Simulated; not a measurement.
MnSe:

```xyz
2
Lattice="0.0000 2.7343 2.7343 2.7343 0.0000 2.7343 2.7343 2.7343 0.0000" Properties=species:S:1:pos:R:3 pbc="T T T"
Se    2.7343    2.7343    2.7343
Mn    0.0000    0.0000    0.0000
```

The cell is a database's computed one.

Base run:

```yaml
Program: an electronic-structure code
Functional: PBEsol
Potentials_or_basis: all-electron LAPW, non-relativistic
Cutoff: 231 eV
Density_cutoff: 925 eV
Basis_error_allowed: 0.001 eV/atom
k_mesh: 8 × 8 × 8
Occupations: fermi-dirac, width 0.05 eV
Spin: collinear spin, ferromagnetic start
Starting_moments: "[0.0, 4.0] μB"
```

Its results: pressure -5.7 GPa; net moment 4.69 μB per cell; site moments Se +0.13; Mn +4.39 μB.

Question: After a change of settings the same cell gave: pressure -6.2 GPa; net moment 4.69 μB per cell; site moments Se +0.12; Mn +4.40 μB. Which change was it?
A. functional from PBEsol to LDA; potentials or basis from all-electron LAPW, non-relativistic to all-electron LAPW, scalar-relativistic
B. potentials or basis from all-electron LAPW, non-relativistic to all-electron LAPW, inner shells corrected to Dirac's equation
C. potentials or basis from all-electron LAPW, non-relativistic to all-electron LAPW, scalar-relativistic; hubbard terms from none to Mn d U = 6 eV

Answer: B.

Caveats: a cell with one magnetic atom can't hold antiferromagnetic order, which such compounds often take; relativity is left out, which matters for the heavier elements (some runs).

Not every run made on this cell is shown here.

Cost: 10 timed runs behind this (inputs of 2 atoms) took 6 to 15 s of wall time each (median 8.8 s), on 2 threads of various Arm Neoverse and Intel Xeon processors. Among them: PBEsol band structure (5 runs), 6 to 8 s each; LDA band structure, 15 s. The times give a sense of scale, and aren't a controlled comparison. The hosts were shared, so the times are rough. The program was a development build.
